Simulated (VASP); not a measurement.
Wanted: the native input for a VASP 6.6.1 run.

| Quantity | Value |
| --- | --- |
| Task | single point |
| Functional | PBE |
| Potentials or basis | VASP PAW PBE potentials, release 64 (B, Al, H) |
| Cutoff | 520 eV |
| k mesh | 3 × 3 × 3 |
| Occupations | fermi-dirac, width 0.01 eV |
| Spin | no spin polarisation |
| Dipole correction | no |
| Further INCAR settings | LREAL = Auto; ALGO = Fast; EDIFF = 1e-06; NBANDS = 66 |

The structure of Al11BH36 (a cell with a defect) lies in POSCAR:

```
Al11BH36
1.0
    0.0000000000      7.3555300000      5.7750900000
    5.3806200000      0.0000000000      5.7750900000
    5.3806200000      7.3555300000      0.0000000000
B Al H
1 11 36
Direct
    0.2500000000      0.2500000000      0.7500000000
    0.7500000000      0.7500000000      0.2500000000
    0.0000000000      0.0000000000      0.5000000000
    0.5000000000      0.5000000000      0.0000000000
    0.6487200000      0.3512800000      0.4361400000
    0.1487200000      0.8512800000      0.9361400000
    0.3512800000      0.6487200000      0.5638600000
    0.8512800000      0.1487200000      0.0638600000
    0.3138600000      0.1861400000      0.1012800000
    0.8138600000      0.6861400000      0.6012800000
    0.1861400000      0.3138600000      0.3987200000
    0.6861400000      0.8138600000      0.8987200000
    0.5000000000      0.0000000000      0.0000000000
    0.0000000000      0.5000000000      0.5000000000
    0.7500000000      0.2500000000      0.2500000000
    0.2500000000      0.7500000000      0.7500000000
    0.8121500000      0.4966500000      0.2655500000
    0.3121500000      0.9966500000      0.7655500000
    0.4966500000      0.8121500000      0.4256500000
    0.9966500000      0.3121500000      0.9256500000
    0.1756500000      0.0155500000      0.2466500000
    0.6756500000      0.5155500000      0.7466500000
    0.0155500000      0.1756500000      0.5621500000
    0.5155500000      0.6756500000      0.0621500000
    0.6878500000      0.0033500000      0.2344500000
    0.1878500000      0.5033500000      0.7344500000
    0.0033500000      0.6878500000      0.0743500000
    0.5033500000      0.1878500000      0.5743500000
    0.3243500000      0.4844500000      0.2533500000
    0.8243500000      0.9844500000      0.7533500000
    0.4844500000      0.3243500000      0.9378500000
    0.9844500000      0.8243500000      0.4378500000
    0.0183000000      0.9817000000      0.1119000000
    0.5183000000      0.4817000000      0.6119000000
    0.9817000000      0.0183000000      0.8881000000
    0.4817000000      0.5183000000      0.3881000000
    0.1381000000      0.3619000000      0.2317000000
    0.6381000000      0.8619000000      0.7317000000
    0.3619000000      0.1381000000      0.2683000000
    0.8619000000      0.6381000000      0.7683000000
    0.8262500000      0.1737500000      0.4512500000
    0.3262500000      0.6737500000      0.9512500000
    0.1737500000      0.8262500000      0.5487500000
    0.6737500000      0.3262500000      0.0487500000
    0.2987500000      0.2012500000      0.9237500000
    0.7987500000      0.7012500000      0.4237500000
    0.2012500000      0.2987500000      0.5762500000
    0.7012500000      0.7987500000      0.0762500000
```

One way to write it, as run:

INCAR

```
PREC = Accurate
ENCUT = 520
EDIFF = 1E-6
ISMEAR = -1
SIGMA = 0.01
LREAL = Auto
LASPH = T
NELM = 60
ALGO = Fast
ISIF = 2
LWAVE = F
LCHARG = T
GGA = PE
LELF = T
LVHAR = T
NBANDS = 66
```

KPOINTS

```
regular mesh
0
Gamma
  3 3 3
```

Potentials or basis: VASP PAW PBE potentials, release 64 (B, Al, H).

The run is started by

```sh
$ cat potpaw_PBE.64/B/POTCAR potpaw_PBE.64/Al/POTCAR potpaw_PBE.64/H/POTCAR > POTCAR
$ mpirun -np 1 vasp_std > vasp.out
```

Results of the run:

```
Pressure               : -1.7 GPa
Largest force          : 2.147 eV/Å
Band gap on the k mesh : 1.93 eV, indirect (least direct gap 2.01 eV)
```

Wall time 20 min on 1 thread of Intel(R) Xeon(R) Platinum 8488C (Sapphire Rapids), with other jobs on the host, peak memory 0.71 GiB.
